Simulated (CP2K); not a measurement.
Al2O3:

```
CELL_PARAMETERS angstrom
5.06801 0.00000 0.00000
2.59411 4.68290 0.00000
-1.77913 -1.27361 4.43533
ATOMIC_POSITIONS crystal
Al 0.05263 0.29056 0.61407
Al 0.90155 0.74963 0.35315
Al 0.26208 0.05964 0.09042
Al 0.76905 0.83309 0.89378
O 0.18356 0.38251 0.34437
O 0.99918 0.95137 0.22567
O 0.66003 0.82285 0.18179
O 0.77905 0.64012 0.66558
O 0.97090 0.07376 0.77367
O 0.42197 0.19646 0.85750
```

The cell comes from a database or a generator and needn't be the stable form of this composition.

The cell isn't the ideal one: all atoms moved at random.

Base run:

| Item | Value |
| --- | --- |
| Program | CP2K 2026.2 |
| Functional | vdW-DF2 |
| Potentials or basis | POTENTIAL_UZH Al GTH-PBE-q3, O GTH-PBE-q6; DZVP-MOLOPT-PBE-GTH basis |
| Density cutoff | 11565 eV |
| k mesh | 5 × 5 × 5 |
| Occupations | fermi-dirac, width 0.05 eV |
| Spin | no spin polarisation |

Its results: band gap on the k mesh 3.45 eV, direct; pressure 80.7 GPa; largest force 54.961 eV/Å.

**Question.** The run is repeated on the same cell with these changes: functional from vdW-DF2 to LDA. What comes out?

**Answer.** Band gap on the k mesh 3.11 eV, direct; pressure 78.6 GPa; largest force 56.145 eV/Å.

Caveats: the cell as given lies far from equilibrium; the potentials were made for another functional, which shifts forces and pressure; the basis of atomic orbitals isn't converged, which shifts pressures, moduli and gaps; an odd mesh through Γ misses points on the zone boundary, where band edges often lie (some runs).

Cost: of two timed runs behind this (inputs of 10 atoms), the shorter took 2.5 min of wall time and the longer 2.6 min, on one thread of Arm Neoverse V1. Launch command: `OMP_NUM_THREADS=1 cp2k.psmp -i al2o3_charges.inp -o al2o3_charges.out`. The hosts were shared, so the times are rough.
